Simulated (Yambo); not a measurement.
# TiSe2 (P-3m1) in Yambo: further runs

The runs below take TiSe2 through optical spectrum, optical spectrum by the Bethe-Salpeter equation, G0W0 quasiparticle levels, with PBE, LDA.

The COD entry that gives the cell may itself be a prediction, so a difference from it is no test against experiment.

Program: Yambo 5.3.0. These are calculated values, not measurements. Logs are shortened: lines on timing, memory, paths and dates and some standing lists are left out, and cuts for length are marked.

## Step 1: Starting point

The structure is trigonal, space group P-3m1 (No. 164). The conventional cell has a = 3.536 Å, b = 3.536 Å, c = 6.004 Å, α = 90.00°, β = 90.00°, γ = 120.00°. Se (site symmetry 3m) is surrounded by 3 Ti at 2.55 Å. Ti (site symmetry -3m) has 6 Se at 2.55 Å as nearest neighbours.

## Step 2: Optical spectrum, PBE

File optics1.in:

```
optics
chi
Chimod= "HARTREE"
% BndsRnXd
 1 | 47 |
%
NGsBlkXd= 3 Ry
% LongDrXd
 1 | 0 | 0 |
%
% QpntsRXd
 1 | 1 |
%
% EnRngeXd
 0 | 20 | eV
%
% DmRngeXd
 0.1 | 0.1 | eV
%
ETStpsXd= 200
```

File scf.in:

```
&CONTROL
  calculation = 'scf'
  prefix = 'pwscf'
  outdir = './tmp'
  pseudo_dir = './pseudo'
/
&SYSTEM
  ibrav = 0
  nat = 3
  ntyp = 2
  ecutwfc = 86
  nbnd = 31
  occupations = 'smearing'
  smearing = 'fd'
  degauss = 0.00367493
  force_symmorphic = .true.
/
&ELECTRONS
  conv_thr = 6d-10
  electron_maxstep = 120
  mixing_beta = 0.5
/
ATOMIC_SPECIES
Se    78.9710 Se.upf
Ti    47.8670 Ti.upf
CELL_PARAMETERS angstrom
   3.5360000000    0.0000000000    0.0000000000
  -1.7680000000    3.0622658278    0.0000000000
   0.0000000000    0.0000000000    6.0040000000
ATOMIC_POSITIONS crystal
Se     0.6666666667    0.3333333333    0.7448000000
Se     0.3333333333    0.6666666667    0.2552000000
Ti     0.0000000000    0.0000000000    0.0000000000
K_POINTS automatic
12 12 6 0 0 0
```

File nscf.in:

```
&CONTROL
  calculation = 'nscf'
  prefix = 'pwscf'
  outdir = './tmp'
  pseudo_dir = './pseudo'
/
&SYSTEM
  ibrav = 0
  nat = 3
  ntyp = 2
  ecutwfc = 86
  nbnd = 102
  occupations = 'smearing'
  smearing = 'fd'
  degauss = 0.00367493
  force_symmorphic = .true.
/
&ELECTRONS
  conv_thr = 1d-08
  diago_full_acc = .true.
  diago_thr_init = 1d-06
/
ATOMIC_SPECIES
Se    78.9710 Se.upf
Ti    47.8670 Ti.upf
CELL_PARAMETERS angstrom
   3.5360000000    0.0000000000    0.0000000000
  -1.7680000000    3.0622658278    0.0000000000
   0.0000000000    0.0000000000    6.0040000000
ATOMIC_POSITIONS crystal
Se     0.6666666667    0.3333333333    0.7448000000
Se     0.3333333333    0.6666666667    0.2552000000
Ti     0.0000000000    0.0000000000    0.0000000000
K_POINTS automatic
3 3 2 0 0 0
```

Potentials or basis: PseudoDojo 0.4.1 SR PBE standard.

Command:

```bash
OMP_NUM_THREADS=1 pw.x -in scf.in > scf.out
OMP_NUM_THREADS=1 pw.x -in nscf.in > nscf.out
cd tmp/pwscf.save; p2y; mv SAVE ../..; cd ../..
OMP_NUM_THREADS=1 yambo
OMP_NUM_THREADS=1 yambo -F optics1.in -J optics1 -C optics1_out
```

Yambo's report:

```text
[... sections 02.01 to 02.04 as in the set-up run ...]

  [02.05] Energies & Occupations
  ==============================

  [X] === General ===
  [X] Electronic Temperature                        :  0.258606E-1   300.100    [eV K]
  [X] Bosonic    Temperature                        :  0.258606E-1   300.100    [eV K]
  [X] Finite Temperature mode                       : yes
  [X] El. density                                   :  0.67679E+24 [cm-3]
  [X] Fermi Level                                   :  10.22593 [eV]

  [X] === Gaps and Widths ===
  [X] Conduction Band Min                           :  10.22593 [eV]
  [X] Valence Band Max                              :  10.22593 [eV]
  [X] Filled Bands                                  :  19
  [X] Metallic Bands                                :  20  23
  [X] Empty Bands                                   :   24  102

  [X] === Metallic Characters ===
  [X] N of el / N of met el                         :  44.00000   4.65896
  [X] Average metallic occ.                         :  0.291185

  [WARNING] [X] Metallic system

 [03] Transferred momenta grid and indexing
 ==========================================

 IBZ Q-points                                      :   6
 BZ  Q-points                                      :  18

 K/Q-points units:
 rlu = crystal or reduced units; cc = cartesian coordinates; iku = interal k-units

 Q [1]          [rlu]:  0.000000  0.000000  0.000000
 Q [2]          [rlu]:  0.000000  0.000000 -0.500000
 Q [3]          [rlu]:  0.84636E-17  0.33333       0.0000
 Q [4]          [rlu]:  0.84636E-17  0.33333     -0.50000
 Q [5]          [rlu]:  0.333333  0.333333  0.000000
 Q [6]          [rlu]:  0.333333  0.333333 -0.500000

 [WARNING] [Xd] User bands 1-47 break level degeneracy

 [04] Dipoles
 ============

  [04.01] Setup: observables and procedures
  =========================================

  [WARNING] [x,Vnl] slows the Dipoles computation. To neglect it rename the ns.kb_pp file
  [WF-Oscillators/G space/Transverse up loader] Normalization (few states)  min/max  :  0.98131E-17   1.0000

  [WR./optics1//ndb.dipoles]------------------------------------------------------
   Brillouin Zone Q/K grids (IBZ/BZ)                :   6  18   6  18
   RL vectors                                       :   7235 [WF]
   Fragmentation                                    : yes
   Electronic Temperature                           :  300.1000 [K]
   Bosonic    Temperature                           :  300.1000 [K]
   DIP band range                                   :    1   47
   DIP band range limits                            :  23  20
   DIP e/h energy range                             : -1.000000 -1.000000 [eV]
   RL vectors in the sum                            :   7235
   [r,Vnl] included                                 : yes
   Bands ordered                                    : yes
   Direct v evaluation                              : no
   Approach used                                    : G-space v
   Dipoles computed                                 : R V P [G-space]
   Wavefunctions                                    : Perdew, Burke & Ernzerhof(X)+Perdew, Burke & Ernzerhof(C)

  [WARNING] [r,Vnl^pseudo] included in position and velocity dipoles.

  [WARNING] In case H contains other non local terms, these are neglected

 [05] Optics
 ===========

 [X-CG] R(p) Tot o/o(of R):   2025  10254    100

 [WARNING] The system is a metal but Drude term not included.
```

Run time: 3.9 min. Hardware: 1 thread of Arm Neoverse V2, shared host; peak memory 0.31 GiB.

What came out:

- Band gap on the k mesh, mean-field level: none (metal or under the smearing width)

Dielectric function (along the field direction of the input):
```csv
energy (eV),real part,imaginary part
0.30,22.04,10.11
0.90,43.55,8.69
1.61,-42.13,37.28
2.31,3.56,5.47
3.02,-2.63,6.03
3.62,3.82,5.82
4.32,2.24,7.65
5.03,-2.89,7.63
5.73,-1.65,2.26
6.33,2.23,1.27
7.04,3.17,1.92
7.74,-0.26,5.46
8.44,1.57,18.96
9.05,-4.51,8.87
9.75,-2.65,0.98
10.45,-1.29,1.91
11.16,-0.87,1.40
11.76,-0.76,3.27
12.46,-1.28,0.85
13.17,-0.46,0.87
13.87,0.03,1.00
14.47,0.10,0.90
15.18,-0.18,0.99
15.88,0.12,0.89
16.58,-0.08,0.62
17.19,0.28,1.19
17.89,0.09,0.55
18.59,-0.41,1.10
19.30,-0.39,0.64
20.00,-0.12,0.49
```

Caveat: the k mesh is coarse (spacing up to 0.68 Å⁻¹), so the values aren't converged; the intraband (Drude) term of the metal is left out; the ground state has no gap, which makes the many-body step unreliable; spectra need much finer meshes, so this one isn't converged; these spectra lack excitons.

## Step 3: Optical spectrum by the Bethe-Salpeter equation, PBE

File bse2.in:

```
optics
bse
bss
rim_cut
em1s
RandQpts= 1000000
RandGvec= 50 RL
Chimod= "HARTREE"
% BndsRnXs
 1 | 47 |
%
NGsBlkXs= 5 Ry
% LongDrXs
 1 | 0 | 0 |
%
BSKmod= "SEX"
BSEmod= "retarded"
BSSmod= "d"
% BSEQptR
 1 | 1 |
%
% BSEBands
 18 | 25 |
%
BSENGexx= 20 Ry
BSENGBlk= 5 Ry
% BEnRange
 0 | 20 | eV
%
% BDmRange
 0.1 | 0.1 | eV
%
BEnSteps= 200
% BLongDir
 1 | 0 | 0 |
%
BSEprop= "abs"
WRbsWF
```

scf.in is that of step 2.

nscf.in is that of step 2.

Potentials or basis: PseudoDojo 0.4.1 SR PBE standard.

Command:

```bash
OMP_NUM_THREADS=1 pw.x -in scf.in > scf.out
OMP_NUM_THREADS=1 pw.x -in nscf.in > nscf.out
cd tmp/pwscf.save; p2y; mv SAVE ../..; cd ../..
OMP_NUM_THREADS=1 yambo
mkdir -p bse2; ln -s $PWD/g0w00/ndb.RIM bse2/
OMP_NUM_THREADS=1 yambo -F bse2.in -J bse2 -C bse2_out
OMP_NUM_THREADS=1 ypp -J bse2 -C bse2_out -e s -b 1
```

Yambo's report:

```text
[... sections 02.01 to 02.04 as in the set-up run ...]

  [02.05] Energies & Occupations
  ==============================

  [X] === General ===
  [X] Electronic Temperature                        :  0.258606E-1   300.100    [eV K]
  [X] Bosonic    Temperature                        :  0.258606E-1   300.100    [eV K]
  [X] Finite Temperature mode                       : yes
  [X] El. density                                   :  0.67679E+24 [cm-3]
  [X] Fermi Level                                   :  10.22593 [eV]

  [X] === Gaps and Widths ===
  [X] Conduction Band Min                           :  10.22593 [eV]
  [X] Valence Band Max                              :  10.22593 [eV]
  [X] Filled Bands                                  :  19
  [X] Metallic Bands                                :  20  23
  [X] Empty Bands                                   :   24  102

  [X] === Metallic Characters ===
  [X] N of el / N of met el                         :  44.00000   4.65896
[... 218 lines left out ...]
    [K] Exchange                                     : yes [res]
    [K] Correlation                                  : yes [res]
    [K] Kernel`s coupling                            : no
    [K] Exchange                                     : no [cpl]
    [K] Correlation                                  : no [cpl]
    [K] W interaction is bare                        : no
    [K] ALDA kernel in R-space                       : no
    [K] RL vectors                                   :   677 [exchange]
    [K] RL vectors                                   :   99 [correlation]
    [K] E/h energy range                             : -1.000000 -1.000000 [eV]
    [K] Coupling range                               :  100.0000  100.0000 [o/o]
    [W] Interaction is diagonal                      : no
    [W] Matrix size                                  :   99
    [W] Bands                                        :    1   47
    [W] e/h energy range                             : -1.000000 -1.000000 [eV]
    [W] Poles                                        :  100.0000 [o/o]
    [W] RL vectors in the sum                        :   7235
    [W] [r,Vnl] included                             : yes
    [W] Field direction                              :  0.100000E-4   0.00000      0.00000
    [W] Coulomb Cutoff                               : none
    [W] Hxc Kernel                                   : HARTREE
    [RIM] RL components                              :   55 [col]
    [RIM] Random points                              :  1000000 [col]
    [SOC] Perturbative SOC                           : no
    [K] Kernel long-range exchange                   : BAR
    [BSS] Eigenstates included                       : yes
    [BSS] Field direction                            :  0.100000E-4   0.00000      0.00000
    [BSS] Eigenstates computed                       :  302
    [BSS] Number of BSE matrices                     :  1
```

o-bse2.exc_qpt1_E_sorted:

```text
# [K] Identifier                                  :  2696
# [K] Dimension                                   :  302
# [K] Bands                                       :  18  25
# [K] Exchange                                    : yes [res]
# [K] Correlation                                 : yes [res]
# [K] Kernel`s coupling                           : no
# [K] Exchange                                    : no [cpl]
# [K] Correlation                                 : no [cpl]
[... 29 lines left out ...]
#
    0.190014770        0.788548130E-7      1.00000000
    0.190139323        0.128134205         2.00000000
    0.190139338        0.184848948         3.00000000
    0.190183259        0.345830772E-6      4.00000000
    0.260052135        0.559018003E-4      5.00000000
    0.260052192        0.138131664E-3      6.00000000
[... 34 lines left out ...]
     1.40878565        0.277897351E-5      41.0000000
     1.51378958        0.151350691E-8      42.0000000
[... 262 further lines ...]
```

Wall time 4.1 min (1 thread of Arm Neoverse V2, shared host); peak memory 0.31 GiB.

What came out:

```yaml
Band_gap_on_the_k_mesh_mean-field_level: none (metal or under the smearing width)
```

Dielectric function (along the field direction of the input):
```tsv
energy (eV)	real part	imaginary part
0.30	20.00	10.20
0.80	37.68	6.41
1.31	42.99	73.14
1.81	-19.13	7.11
2.31	1.17	7.55
2.81	-8.53	8.29
3.32	-4.56	2.58
3.82	-4.41	2.59
4.32	-5.32	2.53
4.82	-2.65	0.62
5.33	-1.51	1.12
5.83	-1.94	0.64
6.33	-1.17	0.12
6.83	-0.74	0.07
7.34	-0.45	0.05
7.84	-0.23	0.04
8.34	-0.07	0.03
8.84	0.06	0.02
9.35	0.17	0.02
9.85	0.26	0.02
10.35	0.34	0.01
10.85	0.40	0.01
11.36	0.46	0.01
11.86	0.50	0.01
12.36	0.54	0.01
12.86	0.58	0.01
13.37	0.61	0.01
13.87	0.64	0.01
14.37	0.67	0.00
14.87	0.69	0.00
15.38	0.71	0.00
15.88	0.73	0.00
16.38	0.75	0.00
16.88	0.76	0.00
17.39	0.78	0.00
17.89	0.79	0.00
18.39	0.80	0.00
18.89	0.81	0.00
19.40	0.82	0.00
20.00	0.83	0.00
```

Caveat: the k mesh is coarse (spacing up to 0.68 Å⁻¹), so the values aren't converged; the intraband (Drude) term of the metal is left out; the ground state has no gap, which makes the many-body step unreliable; the transitions start from uncorrected Kohn-Sham levels, so peaks lie too low; exciton energies and binding change strongly with the k mesh and aren't converged on this one; spectra need much finer meshes, so this one isn't converged.

[end of part 1 of 3]
